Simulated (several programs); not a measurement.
# YOF (R-3m): methods side by side

A 6-atom cell of YOF started from a crystallographic database, relaxed with r2SCAN in the unnamed code, was computed with several methods. The symmetry is R-3m (No. 166, trigonal); conventional cell a = 3.797 Å, c = 18.903 Å, 13.11 Å³ an atom. Y has 4 O at 2.26–2.27 Å and 4 F at 2.42–2.43 Å; O has 4 Y at 2.26–2.27 Å; F has 4 Y at 2.42–2.43 Å. The values are computed, spin-unpolarised, and not measurements.

```yaml
crystal:
  lattice:
    - [1.89830, 1.09598, 6.30098]
    - [-1.89830, 1.09598, 6.30098]
    - [0.00000, -2.19196, 6.30098]
  atoms:
    - { symbol: Y, position: [0.24153, 0.24153, 0.24153] }
    - { symbol: Y, position: [0.75847, 0.75847, 0.75847] }
    - { symbol: O, position: [0.12126, 0.12126, 0.12126] }
    - { symbol: O, position: [0.87874, 0.87874, 0.87874] }
    - { symbol: F, position: [0.36955, 0.36955, 0.36955] }
    - { symbol: F, position: [0.63045, 0.63045, 0.63045] }
```

Gaps and times are for a single point on this cell; volume and bulk modulus come from each method's own relaxation or energy curve at fixed shape, which is too stiff where a cell has free coordinates or axes. Times are rough, from shared hosts (AMD EPYC 7R13 Processor; Arm Neoverse N1; NVIDIA H100 80GB HBM3), and each method has its own mesh and cell size. A double dagger marks a value from a curve with shape and coordinates held. Gaps from k meshes are read at a limited set of points (mesh, symmetry points, PBE's band edges), so each method's own least gap may be somewhat smaller. Minimal bases can be far off for gaps. Times of the plane-wave rungs are withheld (a dash), since they come from other jobs, hosts and meshes; the meshes of hybrids and Hartree-Fock don't converge their gaps to the digits shown. d marks a direct gap, i an indirect one (no mark: not told apart), a dash a value that wasn't computed or didn't pass its checks.

```csv
method,kind,gap (eV),own volume (Å³/atom),bulk modulus (GPa),atoms computed,processor time
PBEsol,semilocal,–,12.90,–,6,–
"light PBE (260 eV, its own mesh)",light plane-wave,5.06 d,–,–,6,2.8 s
LDA,semilocal,4.87 d,12.49,–,6,–
PBE,semilocal,5.02 d,13.41,138‡,6,–
PBE+SOC,semilocal,5.02 d,–,–,6,–
r2SCAN,semilocal,5.49 d,13.11,152‡,6,–
r2SCANh,hybrid,6.37 d,–,–,6,–
HSE06,hybrid,6.64 d,–,–,6,–
PBE0,hybrid,7.40 d,–,–,6,–
DDH-PBE0,hybrid,7.80 d,–,–,6,–
PBE/SZV (CP2K),small basis,4.29 d,13.33‡,158‡,6,–
PBE/DZVP (CP2K),small basis,5.02 d,13.40‡,141‡,6,–
```

Against HSE06 (6.64 eV) the nearest gap at the points sampled is that of r2SCANh (-0.27 eV) and the farthest that of PBE/SZV (CP2K) (-2.36 eV). HSE06 is only a yardstick of convenience: for gaps this wide it usually falls short of measured ones, so a larger value can be the better one.

Volumes against r2SCAN's: PBEsol -1.6 %, LDA -4.8 %, PBE +2.3 %.

Runs without a result: GLLB-SC (GPAW) (single point, out of time).

Only the rows marked +SOC include spin-orbit coupling.
